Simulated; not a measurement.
Na3SO4F: relaxation

Run with:

```bash
dft run input.yaml --threads 2 --pin off --max-ram 2560MiB --backend cpu --events-out ev --progress --plain --runs-dir out
```

Input:

```yaml
crystal:
  lattice:
    - [4.825997, 0.0, 0.0]
    - [-0.151592, 4.823617, 0.0]
    - [-0.151592, -0.156432, 4.821077]
  atoms:
    - { symbol: Na, position: [0.5, 0.5, 0.0] }
    - { symbol: Na, position: [0.0, 0.5, 0.5] }
    - { symbol: Na, position: [0.5, 0.0, 0.5] }
    - { symbol: S, position: [0.496, 0.496, 0.496] }
    - { symbol: O, position: [0.315, 0.315, 0.315] }
    - { symbol: O, position: [0.671, 0.671, 0.325] }
    - { symbol: O, position: [0.325, 0.671, 0.671] }
    - { symbol: O, position: [0.671, 0.325, 0.671] }
    - { symbol: F, position: [0.0, 0.0, 0.0] }
  symmetry: { tolerance: 0.0003 }
kpoints:
  mp_grid: { grid: [5, 5, 5], shift: [0, 0, 0] }
magnetization:
  spin_polarized: false
scf:
  occupations: { method: fermi_dirac }
  lower_state_search: "off"
hamiltonian:
  pseudopotentials: { kind: paw }
  xc: pbe
basis:
  ecutwfc: 420
  fft_grid_basis: typed
relax:
  max_steps: 40
  cell: { p_target: 20.0 }
  f_tol: 0.03
output:
  forces: true
  stress: true
  eigenvalues: true
  populations: true
  elf: true
  write_potential: true
  volumetric_format: npy
  dos:
    e_range: [-12, 8]
    de: 0.05
    projected: { site_lists: { F: [F], Na: [Na], O: [O], S: [S] } }
  write_density: true
  bader: false
checkpoint:
  read: saved_state
```

Origin of the cell: a database entry, scaled a little.

The smearing width isn't typed, so it takes its default of 0.1 eV.

The saved state is a converged single point of the same cell.

Steps («new basis» is an SCF on plane waves selected anew at the same cell):

```json
{"step": "1", "ΔH (meV/atom)": "0.0", "max force component (eV/Å)": "0.927", "P (GPa)": "34.54", "volume (Å³)": "112.23", "SCF iterations": "6", "step was": "accepted"}
{"step": "2", "ΔH (meV/atom)": "-44.1", "max force component (eV/Å)": "0.553", "P (GPa)": "27.23", "volume (Å³)": "117.86", "SCF iterations": "8", "step was": "accepted"}
{"step": "3", "ΔH (meV/atom)": "-64.2", "max force component (eV/Å)": "0.204", "P (GPa)": "20.66", "volume (Å³)": "123.73", "SCF iterations": "8", "step was": "accepted"}
{"step": "4", "ΔH (meV/atom)": "-71.8", "max force component (eV/Å)": "0.317", "P (GPa)": "19.23", "volume (Å³)": "124.98", "SCF iterations": "8", "step was": "accepted"}
{"step": "5", "ΔH (meV/atom)": "-80.2", "max force component (eV/Å)": "0.441", "P (GPa)": "18.96", "volume (Å³)": "125.23", "SCF iterations": "7", "step was": "accepted"}
{"step": "6", "ΔH (meV/atom)": "-88.1", "max force component (eV/Å)": "0.448", "P (GPa)": "19.92", "volume (Å³)": "124.48", "SCF iterations": "8", "step was": "accepted"}
{"step": "7", "ΔH (meV/atom)": "-91.3", "max force component (eV/Å)": "0.334", "P (GPa)": "20.89", "volume (Å³)": "124.17", "SCF iterations": "7", "step was": "accepted"}
{"step": "8", "ΔH (meV/atom)": "-76.0", "max force component (eV/Å)": "1.044", "P (GPa)": "30.07", "volume (Å³)": "116.86", "SCF iterations": "7", "step was": "rejected"}
{"step": "9", "ΔH (meV/atom)": "-98.6", "max force component (eV/Å)": "0.161", "P (GPa)": "21.95", "volume (Å³)": "123.64", "SCF iterations": "12", "step was": "accepted"}
{"step": "10", "ΔH (meV/atom)": "-109.1", "max force component (eV/Å)": "0.490", "P (GPa)": "21.56", "volume (Å³)": "124.45", "SCF iterations": "7", "step was": "accepted"}
{"step": "11", "ΔH (meV/atom)": "-126.2", "max force component (eV/Å)": "0.951", "P (GPa)": "21.61", "volume (Å³)": "125.05", "SCF iterations": "7", "step was": "accepted"}
{"step": "12", "ΔH (meV/atom)": "-148.3", "max force component (eV/Å)": "1.040", "P (GPa)": "20.48", "volume (Å³)": "125.99", "SCF iterations": "7", "step was": "accepted"}
{"step": "13", "ΔH (meV/atom)": "-168.2", "max force component (eV/Å)": "0.467", "P (GPa)": "20.11", "volume (Å³)": "124.45", "SCF iterations": "7", "step was": "accepted"}
{"step": "14", "ΔH (meV/atom)": "-151.7", "max force component (eV/Å)": "0.797", "P (GPa)": "23.14", "volume (Å³)": "119.30", "SCF iterations": "7", "step was": "rejected"}
{"step": "15", "ΔH (meV/atom)": "-168.6", "max force component (eV/Å)": "0.406", "P (GPa)": "18.53", "volume (Å³)": "124.83", "SCF iterations": "10", "step was": "accepted"}
{"step": "16", "ΔH (meV/atom)": "-169.0", "max force component (eV/Å)": "0.150", "P (GPa)": "20.20", "volume (Å³)": "124.31", "SCF iterations": "7", "step was": "accepted"}
{"step": "17", "ΔH (meV/atom)": "-170.2", "max force component (eV/Å)": "0.048", "P (GPa)": "19.78", "volume (Å³)": "124.47", "SCF iterations": "7", "step was": "accepted"}
{"step": "18", "ΔH (meV/atom)": "-170.4", "max force component (eV/Å)": "0.009", "P (GPa)": "20.01", "volume (Å³)": "124.18", "SCF iterations": "6", "step was": "accepted"}
{"step": "19", "ΔH (meV/atom)": "-200.7", "max force component (eV/Å)": "0.044", "P (GPa)": "22.54", "volume (Å³)": "124.18", "SCF iterations": "10", "step was": "new basis"}
{"step": "20", "ΔH (meV/atom)": "-214.0", "max force component (eV/Å)": "0.135", "P (GPa)": "21.17", "volume (Å³)": "125.45", "SCF iterations": "7", "step was": "accepted"}
{"step": "21", "ΔH (meV/atom)": "-217.7", "max force component (eV/Å)": "0.128", "P (GPa)": "20.57", "volume (Å³)": "125.90", "SCF iterations": "7", "step was": "accepted"}
{"step": "22", "ΔH (meV/atom)": "-217.7", "max force component (eV/Å)": "0.010", "P (GPa)": "20.01", "volume (Å³)": "126.48", "SCF iterations": "6", "step was": "accepted"}
{"step": "23", "ΔH (meV/atom)": "-217.7", "max force component (eV/Å)": "0.002", "P (GPa)": "20.00", "volume (Å³)": "126.47", "SCF iterations": "6", "step was": "accepted"}
{"step": "24", "ΔH (meV/atom)": "-221.1", "max force component (eV/Å)": "0.006", "P (GPa)": "20.26", "volume (Å³)": "126.47", "SCF iterations": "8", "step was": "new basis"}
{"step": "25", "ΔH (meV/atom)": "-221.6", "max force component (eV/Å)": "0.010", "P (GPa)": "20.06", "volume (Å³)": "126.64", "SCF iterations": "6", "step was": "accepted"}
{"step": "26", "ΔH (meV/atom)": "-221.5", "max force component (eV/Å)": "0.003", "P (GPa)": "19.99", "volume (Å³)": "126.74", "SCF iterations": "6", "step was": "accepted"}
{"step": "27", "ΔH (meV/atom)": "-221.7", "max force component (eV/Å)": "0.003", "P (GPa)": "20.00", "volume (Å³)": "126.74", "SCF iterations": "8", "step was": "new basis"}
{"step": "28", "ΔH (meV/atom)": "-221.7", "max force component (eV/Å)": "0.001", "P (GPa)": "20.00", "volume (Å³)": "126.72", "SCF iterations": "6", "step was": "accepted"}
{"step": "29", "ΔH (meV/atom)": "-221.7", "max force component (eV/Å)": "0.001", "P (GPa)": "20.00", "volume (Å³)": "126.72", "SCF iterations": "7", "step was": "new basis"}
```

Step 1, with forces in eV/Å:

```xyz
9
Lattice="4.826 0.000 0.000 -0.152 4.824 0.000 -0.152 -0.156 4.821" Properties=species:S:1:pos:R:3:forces:R:3 pbc="T T T" step=1
Na    2.337    2.412    0.000   -0.387   -0.399   -0.845
Na   -0.152    2.334    2.411   -0.819   -0.413   -0.426
Na    2.337   -0.078    2.411   -0.387   -0.832   -0.426
S     2.243    2.315    2.391    0.068    0.070    0.073
O     1.425    1.470    1.519   -0.457   -0.472   -0.488
O     3.087    3.186    1.567    0.884    0.913    0.455
O     1.365    3.132    3.235    0.397    0.897    0.927
O     3.087    1.463    3.235    0.884    0.425    0.927
F     0.000    0.000    0.000   -0.184   -0.190   -0.197
```

Step 3, with forces in eV/Å:

```xyz
9
Lattice="4.987 -0.017 -0.018 -0.174 4.984 -0.018 -0.174 -0.179 4.980" Properties=species:S:1:pos:R:3:forces:R:3 pbc="T T T" step=3
Na    2.420    2.497   -0.003   -0.056   -0.058   -0.158
Na   -0.160    2.416    2.496   -0.155   -0.061   -0.063
Na    2.420   -0.084    2.496   -0.056   -0.157   -0.063
S     2.333    2.407    2.486    0.192    0.198    0.204
O     1.501    1.549    1.600   -0.101   -0.105   -0.108
O     3.188    3.290    1.662    0.114    0.117    0.087
O     1.454    3.236    3.342    0.080    0.116    0.120
O     3.188    1.555    3.342    0.114    0.084    0.120
F    -0.211   -0.218   -0.225   -0.130   -0.134   -0.139
```

Step 4, with forces in eV/Å:

```xyz
9
Lattice="5.005 -0.038 -0.040 -0.196 5.001 -0.040 -0.196 -0.202 4.997" Properties=species:S:1:pos:R:3:forces:R:3 pbc="T T T" step=4
Na    2.425    2.503   -0.014    0.023    0.023   -0.041
Na   -0.171    2.421    2.501   -0.042    0.021    0.022
Na    2.425   -0.095    2.501    0.023   -0.041    0.022
S     2.337    2.412    2.491    0.298    0.307    0.317
O     1.502    1.550    1.601   -0.030   -0.031   -0.032
O     3.194    3.296    1.667   -0.049   -0.050   -0.007
O     1.458    3.242    3.349   -0.004   -0.049   -0.051
O     3.194    1.559    3.349   -0.049   -0.005   -0.051
F    -0.319   -0.329   -0.340   -0.170   -0.176   -0.182
```

Step 6, with forces in eV/Å:

```xyz
9
Lattice="5.001 -0.066 -0.069 -0.223 4.996 -0.069 -0.223 -0.231 4.991" Properties=species:S:1:pos:R:3:forces:R:3 pbc="T T T" step=6
Na    2.433    2.510   -0.019    0.109    0.112   -0.012
Na   -0.177    2.428    2.509   -0.019    0.108    0.112
Na    2.433   -0.101    2.509    0.109   -0.016    0.112
S     2.340    2.415    2.494    0.420    0.434    0.448
O     1.501    1.549    1.600   -0.060   -0.062   -0.064
O     3.193    3.295    1.665   -0.133   -0.138   -0.198
O     1.456    3.240    3.347   -0.189   -0.139   -0.144
O     3.193    1.557    3.347   -0.133   -0.193   -0.144
F    -0.532   -0.549   -0.567   -0.104   -0.107   -0.110
```

Step 7, with forces in eV/Å:

```xyz
9
Lattice="4.996 -0.059 -0.061 -0.216 4.992 -0.061 -0.216 -0.222 4.987" Properties=species:S:1:pos:R:3:forces:R:3 pbc="T T T" step=7
Na    2.455    2.534   -0.001    0.129    0.133    0.001
Na   -0.160    2.452    2.532   -0.008    0.129    0.133
Na    2.455   -0.083    2.532    0.129   -0.004    0.133
S     2.361    2.436    2.517    0.311    0.321    0.331
O     1.520    1.568    1.620   -0.055   -0.057   -0.059
O     3.209    3.311    1.680   -0.131   -0.135   -0.334
O     1.470    3.256    3.364   -0.325   -0.141   -0.145
O     3.209    1.571    3.364   -0.131   -0.329   -0.145
F    -0.641   -0.662   -0.684    0.080    0.082    0.085
```

Step 10, with forces in eV/Å:

```xyz
9
Lattice="4.993 0.035 0.037 -0.121 4.992 0.037 -0.121 -0.125 4.990" Properties=species:S:1:pos:R:3:forces:R:3 pbc="T T T" step=10
Na    2.554    2.636    0.096    0.171    0.177   -0.103
Na   -0.070    2.553    2.637   -0.114    0.168    0.173
Na    2.554    0.010    2.637    0.171   -0.109    0.173
S     2.457    2.536    2.619   -0.460   -0.474   -0.490
O     1.613    1.665    1.719   -0.035   -0.036   -0.037
O     3.292    3.397    1.762    0.147    0.151    0.042
O     1.547    3.342    3.452    0.032    0.148    0.152
O     3.292    1.651    3.452    0.147    0.037    0.152
F    -0.717   -0.740   -0.764   -0.059   -0.061   -0.063
```

Step 12, with forces in eV/Å:

```xyz
9
Lattice="5.011 0.218 0.226 0.061 5.016 0.226 0.061 0.063 5.020" Properties=species:S:1:pos:R:3:forces:R:3 pbc="T T T" step=12
Na    2.761    2.850    0.283    0.032    0.033   -0.470
Na    0.104    2.766    2.857   -0.472    0.017    0.018
Na    2.761    0.191    2.857    0.032   -0.471    0.018
S     2.645    2.730    2.820   -0.975   -1.007   -1.040
O     1.803    1.861    1.922   -0.159   -0.164   -0.170
O     3.472    3.583    1.951    0.487    0.502    0.575
O     1.724    3.528    3.645    0.543    0.504    0.521
O     3.472    1.834    3.645    0.487    0.558    0.521
F    -0.891   -0.919   -0.949    0.026    0.027    0.028
```

Step 13, with forces in eV/Å:

```xyz
9
Lattice="4.994 0.299 0.309 0.142 5.001 0.309 0.142 0.146 5.008" Properties=species:S:1:pos:R:3:forces:R:3 pbc="T T T" step=13
Na    2.836    2.927    0.334    0.059    0.061    0.037
Na    0.149    2.842    2.936    0.033    0.060    0.062
Na    2.836    0.239    2.936    0.059    0.035    0.062
S     2.689    2.775    2.867   -0.438   -0.452   -0.467
O     1.849    1.908    1.971    0.038    0.039    0.041
O     3.541    3.654    2.040    0.075    0.077    0.073
O     1.809    3.599    3.718    0.068    0.077    0.080
O     3.541    1.921    3.718    0.075    0.070    0.080
F    -0.895   -0.924   -0.954    0.031    0.032    0.033
```

Step 16, with forces in eV/Å:

```xyz
9
Lattice="4.992 0.286 0.296 0.129 4.998 0.296 0.129 0.133 5.005" Properties=species:S:1:pos:R:3:forces:R:3 pbc="T T T" step=16
Na    2.870    2.962    0.286   -0.070   -0.072    0.026
Na    0.100    2.875    2.970    0.030   -0.069   -0.071
Na    2.870    0.190    2.970   -0.070    0.028   -0.071
S     2.640    2.724    2.814   -0.141   -0.146   -0.150
O     1.803    1.861    1.922    0.119    0.123    0.127
O     3.507    3.619    2.018    0.023    0.023    0.110
O     1.788    3.565    3.683    0.109    0.026    0.027
O     3.507    1.899    3.683    0.023    0.109    0.027
F    -0.828   -0.854   -0.882   -0.023   -0.023   -0.024
```

Step 17, with forces in eV/Å:

```xyz
9
Lattice="4.995 0.309 0.319 0.152 5.002 0.319 0.152 0.157 5.010" Properties=species:S:1:pos:R:3:forces:R:3 pbc="T T T" step=17
Na    2.867    2.958    0.326    0.021    0.022    0.028
Na    0.139    2.873    2.967    0.027    0.022    0.023
Na    2.867    0.230    2.967    0.021    0.027    0.023
S     2.676    2.761    2.852    0.034    0.035    0.036
O     1.840    1.899    1.962   -0.009   -0.009   -0.009
O     3.541    3.654    2.052   -0.011   -0.011   -0.048
O     1.820    3.599    3.718   -0.047   -0.012   -0.013
O     3.541    1.932    3.718   -0.011   -0.048   -0.013
F    -0.862   -0.889   -0.918   -0.026   -0.027   -0.028
```

Step 20, with forces in eV/Å:

```xyz
9
Lattice="5.015 0.401 0.414 0.243 5.025 0.414 0.243 0.251 5.036" Properties=species:S:1:pos:R:3:forces:R:3 pbc="T T T" step=20
Na    2.929    3.022    0.434   -0.016   -0.017    0.016
Na    0.243    2.938    3.035    0.017   -0.016   -0.016
Na    2.929    0.335    3.035   -0.016    0.017   -0.016
S     2.792    2.882    2.977   -0.126   -0.130   -0.135
O     1.953    2.016    2.082    0.075    0.077    0.080
O     3.651    3.767    2.163    0.046    0.048   -0.018
O     1.924    3.713    3.835   -0.021    0.046    0.047
O     3.651    2.040    3.835    0.046   -0.019    0.047
F    -0.937   -0.967   -0.999   -0.005   -0.005   -0.006
```

Step 21, with forces in eV/Å:

```xyz
9
Lattice="5.030 0.490 0.506 0.331 5.043 0.506 0.331 0.342 5.057" Properties=species:S:1:pos:R:3:forces:R:3 pbc="T T T" step=21
Na    2.981    3.076    0.539   -0.013   -0.013   -0.045
Na    0.346    2.993    3.092   -0.044   -0.014   -0.015
Na    2.981    0.439    3.092   -0.013   -0.045   -0.015
S     2.901    2.994    3.093    0.091    0.094    0.097
O     2.065    2.131    2.201   -0.120   -0.123   -0.128
O     3.756    3.876    2.270    0.036    0.037    0.020
O     2.024    3.822    3.948    0.018    0.037    0.038
O     3.756    2.143    3.948    0.036    0.019    0.038
F    -1.009   -1.042   -1.076    0.009    0.009    0.010
```

Step 29, with forces in eV/Å:

```xyz
9
Lattice="5.045 0.518 0.535 0.359 5.059 0.535 0.359 0.371 5.073" Properties=species:S:1:pos:R:3:forces:R:3 pbc="T T T" step=29
Na    3.002    3.098    0.571    0.000    0.000    0.000
Na    0.376    3.016    3.115    0.000    0.000    0.000
Na    3.002    0.471    3.115    0.000    0.000    0.000
S     2.942    3.036    3.136    0.000    0.000    0.000
O     2.103    2.170    2.241    0.000    0.000    0.000
O     3.796    3.917    2.311    0.000    0.000    0.000
O     2.062    3.863    3.990    0.000    0.000    0.000
O     3.796    2.182    3.990    0.000    0.000    0.000
F    -1.033   -1.066   -1.101    0.001    0.001    0.001
```

* Enthalpy lowered by: 221.7 meV/atom
* Volume change: 12.92 %
* Final pressure: 20.00 GPa
* Relaxation steps listed: 29
* Gap on the mesh: 4.56 eV

Caveats: the exchange-correlation potential is rough where the density is thin; the relaxation held the start's symmetry, so the end may be a saddle point.

Time: 440 s of wall time on 2 CPU thread(s) of a shared host, from a saved density.
